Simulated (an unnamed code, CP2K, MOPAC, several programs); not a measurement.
Energy against volume for BaAlSiH (P3m1) from a database structure, at fixed shape and fractional coordinates, computed by several methods (PBE and r2SCAN, where shown, with plane waves in the unnamed code); the cell shown is that of r2SCAN. With free coordinates or axes held, a curve is too stiff, and on another method's shape its minimum isn't the method's own volume. Space group P3m1 (No. 156), trigonal; conventional cell a = 4.319 Å, c = 5.253 Å, 21.22 Å³ an atom. Ba has 3 H at 2.59 Å and 6 Si at 3.47–3.78 Å; Al has 1 H at 1.73 Å and 3 Si at 2.53 Å; Si has 3 Al at 2.53 Å and 6 Ba at 3.47–3.78 Å; H has 1 Al at 1.73 Å and 3 Ba at 2.59 Å. (Simulation; spin polarisation is off.) Energies count from each curve's lowest point; fits are third-order Birch-Murnaghan.

```
CELL_PARAMETERS angstrom
4.31893 0.00000 0.00000
-2.15947 3.74031 0.00000
0.00000 0.00000 5.25328
ATOMIC_POSITIONS crystal
Ba 0.00000 0.00000 0.00136
Al 0.66667 0.33333 0.46351
Si 0.33333 0.66667 0.54302
H 0.66667 0.33333 0.13501
```

Question: light PBE (260 eV, its own mesh), on the shape of the cell shown, gives

| V (Å³/atom) | E (meV/atom) |
| --- | --- |
| 19.518 | 29.73 |
| 20.367 | 7.41 |
| 21.216 | 0.00 |
| 22.064 | 3.63 |
| 22.913 | 17.12 |
| 23.761 | 38.03 |

What equilibrium volume and bulk modulus follow?

Answer: V₀ = 21.32 Å³ an atom and B₀ = 54 GPa.

Question: r2SCAN, on the shape of its own relaxed cell, gives
```csv
V (Å³/atom),E (meV/atom)
19.943,15.17
20.579,3.61
21.216,0.00
21.852,3.23
22.488,12.33
```
What equilibrium volume and bulk modulus follow?

Answer: V₀ = 21.22 Å³ an atom and B₀ = 57 GPa.

PM7 (MOPAC), on the shape of the cell shown, as a cluster of 72 atoms at the zone centre:

| V (Å³/atom) | E (meV/atom) |
| --- | --- |
| 18.670 | 186.90 |
| 19.943 | 85.89 |
| 21.216 | 38.72 |
| 22.488 | 4.02 |
| 23.761 | 0.00 |

The lowest point is an end point, so the minimum isn't bracketed.

Question: PBE, on the shape of its own relaxed cell, gives
```tsv
V (Å³/atom)	E (meV/atom)
19.892	14.29
20.527	3.39
21.161	0.00
21.796	3.04
22.431	11.58
```
What equilibrium volume and bulk modulus follow?

Answer: V₀ = 21.16 Å³ an atom and B₀ = 54 GPa.

PBE/DZVP (CP2K), on the shape of the cell shown:
```
V (Å³/atom)  E (meV/atom)
     18.670         73.09
     19.943         18.23
     21.216          0.00
     22.488          8.93
     23.761         37.95
```
V₀ = 21.38 Å³ an atom and B₀ = 55 GPa.

Wall-clock times, where recorded: PBE single point in the unnamed code (11 runs, 4 atoms), 0.8 to 2.3 s each on 2 threads; r2SCAN single point in the unnamed code (5 runs, 4 atoms), 4.7 to 5.6 s each on 2 threads. They ran on Arm Neoverse V1. The times give a sense of scale. The hosts were shared, so the times are rough. The unnamed code was a development build.
